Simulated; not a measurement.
# What a change of settings does to a run on TeRh

Structure from Materials Project entry mp-1628 (possibly hypothetical), not relaxed further.

First run: DFT, r2SCAN, all-electron LAPW, scalar-relativistic.

Command: `dft run input.yaml --threads 1 --pin off --max-ram 4096MiB --backend cpu --events-out ev --progress --plain --runs-dir out` The run took 89 s on 1 thread of Intel(R) Xeon(R) Platinum 8488C (Sapphire Rapids), on a shared host.

```yaml
crystal:
  lattice:
    - [4.0270591426, 0.0, 0.0]
    - [-2.0135295713, 3.48753552, 0.0]
    - [0.0, 0.0, 5.69372306]
  atoms:
    - { symbol: Te, position: [0.3333333333, 0.6666666667, 0.25] }
    - { symbol: Te, position: [0.6666666667, 0.3333333333, 0.75] }
    - { symbol: Rh, position: [0.0, 0.0, 0.0] }
    - { symbol: Rh, position: [0.0, 0.0, 0.5] }
kpoints:
  mp_grid: { grid: [10, 10, 6] }
  band_path:
    path:
      - [0.0, 0.0, 0.0]
      - [0.5, 0.0, 0.0]
      - [0.3333333333, 0.3333333333, 0.0]
      - [0.0, 0.0, 0.0]
      - [0.0, 0.0, 0.5]
      - [0.5, 0.0, 0.5]
      - [0.3333333333, 0.3333333333, 0.5]
      - [0.0, 0.0, 0.5]
      - [0.5, 0.0, 0.5]
    npoints: 14
scf:
  occupations: { method: fermi_dirac, width: 0.03 }
hamiltonian:
  xc: r2scan
  pseudopotentials: { kind: all_electron, lapw: { basis_error: 0.001 } }
output:
  forces: true
  stress: true
  eigenvalues: true
  fatbands: true
  populations: true
  dos: { projected: true, de: 0.2, e_range: [-14, 8] }
```

Result: converged; pressure -0.07 GPa; no gap on the k mesh; 8 SCF iterations.

No spin–orbit coupling, which matters for the heavy atoms here.

The input is then changed:

```diff
@@ -24,5 +24,5 @@
     npoints: 14
 scf:
-  occupations: { method: fermi_dirac, width: 0.03 }
+  occupations: { method: tetrahedron_uncorrected }
 hamiltonian:
   xc: r2scan
@@ -32,6 +32,4 @@
   stress: true
   eigenvalues: true
-  fatbands: true
   populations: true
-  dos: { projected: true, de: 0.2, e_range: [-14, 8] }
```

(1) What does the second run give?

## Answers

(1) It converged; energy at zero smearing +17.8 meV/atom from the first run; pressure -0.05 GPa; no gap on the k mesh; 12 SCF iterations.
